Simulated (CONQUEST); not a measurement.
# SbSI (P1) in CONQUEST: convergence with scf tolerance

Aim: find how far scf tolerance must go before the results for SbSI settle, at LDA. This setting moves, with any that are tied to it; all else stays.

Program: CONQUEST 1.3. These are calculated values, not measurements. Logs are shortened: lines on timing, memory, paths and dates and some standing lists are left out, and cuts for length are marked.

## 1. The cell of the first run

The typed cell holds 12 atoms: a = 4.160 Å, b = 8.490 Å, c = 10.100 Å, α = 90.00°, β = 90.00°, γ = 90.00°.

The cell isn't the ideal one: atoms moved at random.

## 2. With scf tolerance 0.01

File Conquest_input:

```
IO.Title SbSI
IO.Coordinates coords.dat
IO.FractionalAtomicCoords T
IO.Iprint 2
IO.Iprint_init 1
General.NumberOfSpecies 3
General.PseudopotentialType hamann
AtomMove.TypeOfRun static
AtomMove.FullStress T
Grid.GridCutoff 120
DM.SolutionMethod diagon
Diag.MPMesh T
Diag.GammaCentred T
Diag.MPMeshX 5
Diag.MPMeshY 3
Diag.MPMeshZ 2
Diag.kT 0.00183747
minE.SCTolerance 0.01
SC.MaxIters 100
IO.AtomChargeOutput T
%block ChemicalSpeciesLabel
1 126.900 I
2 121.750 Sb
3 32.070 S
%endblock
```

File coords.dat:

```
    7.8612606784     0.0000000000     0.0000000000
    0.0000000000    16.0437747981     0.0000000000
    0.0000000000     0.0000000000    19.0862338587
12
  0.7507350000   0.9955720000   0.3288820000 1 T T T
  0.2327270000   0.0263070000   0.6685790000 1 T T T
  0.7766620000   0.4932470000   0.1662030000 1 T T T
  0.2576760000   0.5176460000   0.8139480000 1 T T T
  0.7260370000   0.3776800000   0.6384790000 2 T T T
  0.2378460000   0.6196740000   0.3710830000 2 T T T
  0.7582420000   0.9019490000   0.8750340000 2 T T T
  0.2844930000   0.1149100000   0.1309870000 2 T T T
  0.7442300000   0.6595670000   0.5608450000 3 T T T
  0.2428820000   0.3349520000   0.4436640000 3 T T T
  0.7539270000   0.1621230000   0.9343820000 3 T T T
  0.2431260000   0.8440620000   0.0628420000 3 T T T
```

Potentials or basis: PseudoDojo NC LDA, SZP, grid cutoff 120 Ha.

Started as:

```console
$ OMP_NUM_THREADS=1 Conquest
```

Log:

```text
Simulation cell dimensions:     7.8613 a0 x    16.0438 a0 x    19.0862 a0

      Atomic coordinates (a0)
         Atom         X         Y         Z  Species
            1    5.9017   15.9727    6.2771        1
            2    1.8295    0.4221   12.7607        1
            3    6.1055    7.9135    3.1722        1
            4    2.0257    8.3050   15.5352        1
            5    5.7076    6.0594   12.1862        2
            6    1.8698    9.9419    7.0826        2
            7    5.9607   14.4707   16.7011        2
            8    2.2365    1.8436    2.5000        2
            9    5.8506   10.5819   10.7044        3
           10    1.9094    5.3739    8.4679        3
           11    5.9268    2.6011   17.8338        3
           12    1.9113   13.5419    1.1994        3

         Monkhorst-Pack mesh:   5 x   3 x   2 gamma-centred
        This calculation includes non-local pseudopotentials,
         with a maximum core radius of      7.34684720

    Job title: SbSI
    Job to be run: static calculation

    Ground state search:
      Support functions represented with PAO basis
      1:1 PAO to SF mapping
      Non-spin-polarised electrons
      Solving for the K matrix using diagonalisation
      Using Fermi-Dirac smearing

    Integration grid size:     40 x   80 x   96

    Integration grid spacing:  0.197 a0 x 0.201 a0 x 0.199 a0

    Number of species:  3
    --------------------------------------------------------
    |   #  mass (au)  Charge (e)  SF Rad (a0)  NSF  Label  |
    --------------------------------------------------------
    |   1    126.900       7.000        6.819    9  I      |
    |   2    121.750      15.000        7.621   14  Sb     |
    |   3     32.070       6.000        6.418    9  S      |
    --------------------------------------------------------
          SCF tolerance:                 0.01000000
          SCF iterations:               100

    LibXC version:  6. 2. 2
    Using the LDA functional Slater exchange
    Using the LDA functional Perdew & Wang

           radial cut-off to be used is taken to be max PAO cut-off radius for this species:    6.503269

           greatest ang. mom. for making density from PAOs:  2

           radial cut-off to be used is taken to be max PAO cut-off radius for this species:    7.346847

           greatest ang. mom. for making density from PAOs:  2

           radial cut-off to be used is taken to be max PAO cut-off radius for this species:    6.083497

           greatest ang. mom. for making density from PAOs:  2
    Minimum blocs/proc is     4800. Maximum blocs/proc is     4800
    set_atom_dens: In set_atomic_density, electrons :     112.000000000000
 matrix_size & matrix_size_padH =          128         128

    Screened ion int: energy:    -345.248903265801 Ha

    new_SC_potl: Starting.  Tolerance:  0.10000E-01

    PulayMixSC: Starting Pulay mixing, A_up =  0.500 A_dn =  0.500
    PulayMixSC: Spin non-polarised calculation.
          Harris-Foulkes Energy            :      -459.301633029586696 Ha
          (TS=0 as O(N) or entropic contribution is negligible)
          DFT Total Energy                 :      -459.051247742246971 Ha
          Total number of electrons        :       112.000000000002473
    PulayMixSC: Pulay iteration     1 residual:              0.13896E-02
    PulayMixSC: reached SCF residual of  0.13896E-02 after      1 iterations
      | Number of electrons      =       112.000000
      |* band energy as 2Tr[K.H] =       -76.232906671354300 Ha
      |  screened ion-ion energy =      -345.248903265800720 Ha
      |  Ha correction           =        -0.296348773952655 Ha
      |  XC correction           =       -37.819823092431662 Ha
      |* Harris-Foulkes energy   =      -459.301633029586696 Ha
      |* DFT total energy        =      -459.051247742246971 Ha
      |  estimated accuracy      =        -0.250385287339725 Ha

    force: Forces on atoms (Ha/a0)
    force:  Atom   X              Y              Z
    force:     1  -0.0066077381   0.0167603226  -0.0448067069
    force:     2  -0.0019106684  -0.0196623286   0.0363730657
    force:     3   0.0014450525   0.0166036476   0.0406680712
    force:     4   0.0028712577  -0.0280470609  -0.0305840125
    force:     5  -0.0573428419   0.2905619110  -0.0725687701
    force:     6  -0.0453915723  -0.2766373094   0.1257619081
    force:     7   0.0411058686   0.3112518734   0.1280845513
    force:     8   0.0658143020  -0.3113379138  -0.0742652091
    force:     9   0.0084735696  -0.0241293386  -0.0579738060
    force:    10   0.0096654205   0.0423144983   0.0334364080
    force:    11  -0.0073956923   0.0619903689   0.0560536599
    force:    12  -0.0026563098  -0.0006831254  -0.0485256297

    force: Maximum force :        0.31133791(Ha/a0) on atom         8 in y direction
    force: Force Residual:        0.19001373 Ha/a0
    force: Total stress:         11.75717845     0.40445038     0.05038775 GPa
                             0.40445038     1.01759146    -1.99087920
                             0.05038775    -1.99087920     9.29423137
    force: Average pressure:     -7.35633376 GPa

    force: Finished force
    get_E_and_F: Change in energy during last step of electronic optimisation: -0.45930E+03

    BIBLIOGRAPHY: Please consider citing the following references in the conquest.bib file

    CONQUEST:         Bowler2002pt, Miyazaki2004, Nakata2020
    Basis:            Bowler2019
    DM:               Bowler:2006xr
    Pseudopotentials: Hamann2013, Bowler2019
    XC references from LibXC:
      P. A. M. Dirac.,  Math. Proc. Cambridge Philos. Soc. 26, 376 (1930)
```

It took 26 s on 1 thread of Intel Xeon Platinum 8488C (Sapphire Rapids), shared host; peak memory 0.99 GiB.

What came out:

```yaml
Free_energy: -12498.2341 eV
Band_gap_on_the_k_mesh: 2.14 eV, indirect (least direct gap 2.19 eV)
Mulliken_charges: I -0.15, -0.21, -0.26, -0.14; Sb +0.93, +0.96, +0.97, +0.98; S -0.77, -0.81, -0.76, -0.74 e
```

## 3. With scf tolerance 0.001

Edit Conquest_input of step 2 so:

```diff
@@ -17,3 +17,3 @@
 Diag.kT 0.00183747
-minE.SCTolerance 0.01
+minE.SCTolerance 0.001
 SC.MaxIters 100
```

coords.dat is that of step 2.

Potentials or basis: PseudoDojo NC LDA, SZP, grid cutoff 120 Ha.

Started as:

```console
$ OMP_NUM_THREADS=1 Conquest
```

Wall time 31 s (1 thread of Intel Xeon Platinum 8488C (Sapphire Rapids), shared host); peak memory 0.99 GiB.

What came out:

```yaml
Free_energy: -12496.2481 eV
Band_gap_on_the_k_mesh: 0.97 eV, indirect (least direct gap 1.04 eV)
Mulliken_charges: I +0.06, +0.04, -0.08; Sb +0.00, -0.01, +0.12, +0.08; S +0.05, +0.13, -0.20, -0.12 e
```

## 4. With scf tolerance 0.0001

Edit Conquest_input of step 3 so:

```diff
@@ -17,3 +17,3 @@
 Diag.kT 0.00183747
-minE.SCTolerance 0.001
+minE.SCTolerance 0.0001
 SC.MaxIters 100
```

coords.dat is that of step 3.

Started as:

```console
$ OMP_NUM_THREADS=1 Conquest
```

It took 38 s on 1 thread of Intel Xeon Platinum 8488C (Sapphire Rapids), shared host; peak memory 0.99 GiB.

Results (log left out):

- Free energy: -12495.5330 eV
- Pressure: -0.5 GPa
- Band gap on the k mesh: 1.34 eV, indirect (least direct gap 1.40 eV)
- Mulliken charges: I -0.08, -0.09, -0.03; Sb +0.32, +0.30, +0.42, +0.39; S -0.27, -0.29, -0.31, -0.28 e

## 5. With scf tolerance 1e-05

Edit Conquest_input of step 4 so:

```diff
@@ -17,3 +17,3 @@
 Diag.kT 0.00183747
-minE.SCTolerance 0.0001
+minE.SCTolerance 1e-05
 SC.MaxIters 100
```

coords.dat is that of step 4.

Started as:

```console
$ OMP_NUM_THREADS=1 Conquest
```

It took 46 s on 1 thread of Intel Xeon Platinum 8488C (Sapphire Rapids), shared host; peak memory 0.99 GiB.

Results (log left out):

```
Free energy            : -12495.5207 eV
Pressure               : -0.2 GPa
Largest force          : 3.439 eV/Å
Band gap on the k mesh : 1.32 eV, indirect (least direct gap 1.38 eV)
Mulliken charges       : I -0.04, -0.06, -0.10, -0.05; Sb +0.33, +0.34, +0.39, +0.38; S -0.29, -0.33, -0.30 e
```

## 6. With scf tolerance 1e-06

Edit Conquest_input of step 5 so:

```diff
@@ -17,3 +17,3 @@
 Diag.kT 0.00183747
-minE.SCTolerance 1e-05
+minE.SCTolerance 1e-06
 SC.MaxIters 100
```

coords.dat is that of step 5.

Potentials or basis: PseudoDojo NC LDA, SZP, grid cutoff 120 Ha.

Started as:

```console
$ OMP_NUM_THREADS=1 Conquest
```

Run time: 53 s. Hardware: 1 thread of Intel Xeon Platinum 8488C (Sapphire Rapids), shared host; peak memory 0.99 GiB.

It converged, with:

```yaml
Free_energy: -12495.5207 eV
Pressure: -0.2 GPa
Largest_force: 3.451 eV/Å
Band_gap_on_the_k_mesh: 1.32 eV, indirect (least direct gap 1.38 eV)
Mulliken_charges: I -0.04, -0.06, -0.10, -0.05; Sb +0.33, +0.34, +0.39, +0.38; S -0.29, -0.33, -0.30 e
```

## 7. With scf tolerance 1e-07

Edit Conquest_input of step 6 so:

```diff
@@ -17,3 +17,3 @@
 Diag.kT 0.00183747
-minE.SCTolerance 1e-06
+minE.SCTolerance 1e-07
 SC.MaxIters 100
```

coords.dat is that of step 6.

Started as:

```console
$ OMP_NUM_THREADS=1 Conquest
```

It took 59 s on 1 thread of Intel Xeon Platinum 8488C (Sapphire Rapids), shared host; peak memory 0.99 GiB.

Results (log left out):

| Property | Result |
| --- | --- |
| Free energy | -12495.5207 eV |
| Pressure | -0.2 GPa |
| Largest force | 3.450 eV/Å |
| Band gap on the k mesh | 1.32 eV, indirect (least direct gap 1.38 eV) |
| Mulliken charges | I -0.04, -0.06, -0.10, -0.05; Sb +0.33, +0.34, +0.39, +0.38; S -0.29, -0.33, -0.30 e |

## 8. With scf tolerance 1e-08

Edit Conquest_input of step 7 so:

```diff
@@ -17,3 +17,3 @@
 Diag.kT 0.00183747
-minE.SCTolerance 1e-07
+minE.SCTolerance 1e-08
 SC.MaxIters 100
```

coords.dat is that of step 7.

Started as:

```console
$ OMP_NUM_THREADS=1 Conquest
```

It took 67 s on 1 thread of Intel Xeon Platinum 8488C (Sapphire Rapids), shared host; peak memory 0.99 GiB.

It converged, with:

| Item | Value |
| --- | --- |
| Free energy | -12495.5207 eV |
| Pressure | -0.2 GPa |
| Largest force | 3.451 eV/Å |
| Band gap on the k mesh | 1.32 eV, indirect (least direct gap 1.38 eV) |
| Mulliken charges | I -0.04, -0.06, -0.10, -0.05; Sb +0.33, +0.34, +0.39, +0.38; S -0.29, -0.33, -0.30 e |

## 9. With scf tolerance 1e-09

Edit Conquest_input of step 8 so:

```diff
@@ -17,3 +17,3 @@
 Diag.kT 0.00183747
-minE.SCTolerance 1e-08
+minE.SCTolerance 1e-09
 SC.MaxIters 100
```

coords.dat is that of step 8.

Potentials or basis: PseudoDojo NC LDA, SZP, grid cutoff 120 Ha.

Started as:

```console
$ OMP_NUM_THREADS=1 Conquest
```

Run time: 79 s. Hardware: 1 thread of Intel Xeon Platinum 8488C (Sapphire Rapids), shared host; peak memory 0.99 GiB.

The run converged. Its results:

| Quantity | Value |
| --- | --- |
| Free energy | -12495.5207 eV |
| Pressure | -0.2 GPa |
| Largest force | 3.451 eV/Å |
| Band gap on the k mesh | 1.32 eV, indirect (least direct gap 1.38 eV) |
| Mulliken charges | I -0.04, -0.06, -0.10, -0.05; Sb +0.33, +0.34, +0.39, +0.38; S -0.29, -0.33, -0.30 e |

## 10. Result

```tsv
scf tolerance	energy less the tightest run, at zero smearing (meV/atom)	gap on the mesh (eV)	SCF cycles	CPU time (s)	peak memory (GiB)
0.01	-226.12	2.144	1	26	0.99
0.001	-60.62	0.970	2	31	0.99
0.0001	-1.02	1.336	5	38	0.99
1e-05	0.00	1.319	9	46	0.99
1e-06	0.00	1.320	13	53	0.99
1e-07	0.00	1.320	16	59	0.99
1e-08	0.00	1.320	20	67	0.99
1e-09	0.00	1.320	25	79	0.99
```

Against the tightest run, the energy stays within 1 meV/atom from 1e-05 on; the gap on the mesh stays within 0.01 eV from 1e-05 on. The tightest run that finished is the yardstick and may itself not be fully converged.

Caveats: the atomic basis is small; spin-orbit coupling is left out, which moves the levels of the heavy elements; an odd mesh through Γ misses points on the zone boundary, where band edges often lie; the basis of atomic orbitals isn't converged, which shifts pressures, moduli and gaps.
